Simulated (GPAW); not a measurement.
Set up this calculation in GPAW 26.7.0, as an ASE script.

- Task: relaxation of cell and atoms
- Functional: PBEsol
- Potentials or basis: PAW data sets generated in the run's folder for this functional
- Cutoff: 600 eV
- Basis: pw
- k mesh: 8 × 8 × 7
- Occupations: fermi-dirac, width 0.05 eV
- Spin: no spin polarisation
- Target pressure: 10 GPa
- Maxiter: 150
- Optimizer: BFGS
- Fmax: 0.02 eV/Å
- Max steps: 60
- Target pressure: 10 GPa
- Convergence: density=1e-05 forces=0.0001

Crystal: NbRu.

```xyz
2
Lattice="3.0000 0.0000 0.0000 0.0000 3.0000 0.0000 0.0000 0.0000 3.3800" Properties=species:S:1:pos:R:3 pbc="T T T"
Ru    1.5000    1.5000    1.6900
Nb    0.0000    0.0000    0.0000
```

The input as run:

run.py

```python
from ase import Atoms
from ase.filters import FrechetCellFilter
from ase.io import write
from ase.optimize import BFGS
from ase.units import GPa
from gpaw import GPAW, PW, setup_paths

setup_paths.insert(0, '.')

atoms = Atoms(['Ru', 'Nb'],
              cell=[[3.0, 0.0, 0.0],
                    [0.0, 3.0, 0.0],
                    [0.0, 0.0, 3.38]],
              scaled_positions=[[0.5, 0.5, 0.5],
                                [0.0, 0.0, 0.0]],
              pbc=True)

calc = GPAW(mode=PW(600),
            xc='PBEsol',
            kpts={'size': (8, 8, 7), 'gamma': True},
            occupations={'name': 'fermi-dirac', 'width': 0.05},
            nbands=28,
            convergence={'density': 1e-05, 'forces': 0.0001},
            maxiter=150,
            txt='gpaw.txt')
atoms.calc = calc
opt = BFGS(FrechetCellFilter(atoms, scalar_pressure=10 * GPa), trajectory='relax.traj', logfile='-')
done = opt.run(fmax=0.02, steps=60)
calc.write('gs.gpw')
write('result.traj', atoms)
print('Converged:', done)
print('Cell:', atoms.cell.cellpar().round(4))
print('Volume:', round(atoms.get_volume(), 4))
print(atoms.get_scaled_positions().round(5))
```

Potentials or basis: PAW data sets generated in the run's folder for this functional, pw.

The run is started by

```bash
$ gpaw-setup -f PBEsol Nb Ru
$ OMP_NUM_THREADS=1 python run.py
```

It gave:

```json
{
  "Relaxed volume": "14.85 Å³/atom",
  "Relaxed cell": "a = 2.972 Å, b = 2.972 Å, c = 3.364 Å, α = 90.00°, β = 90.00°, γ = 90.00°",
  "Space group after relaxing (to 0.05 Å)": "P4/mmm (No. 123)",
  "Energy change on relaxing (the enthalpy is what falls)": "+14.6 meV/atom",
  "Ionic steps": "5",
  "Pressure after relaxing": "10.0 GPa",
  "Band gap on the k mesh": "none (metal or under the smearing width)"
}
```

Caveat: the real-space grid changes only in steps as the cell moves.

It took 2.5 min on 1 thread of Arm Neoverse V1 (shared host), peak memory 0.24 GiB.
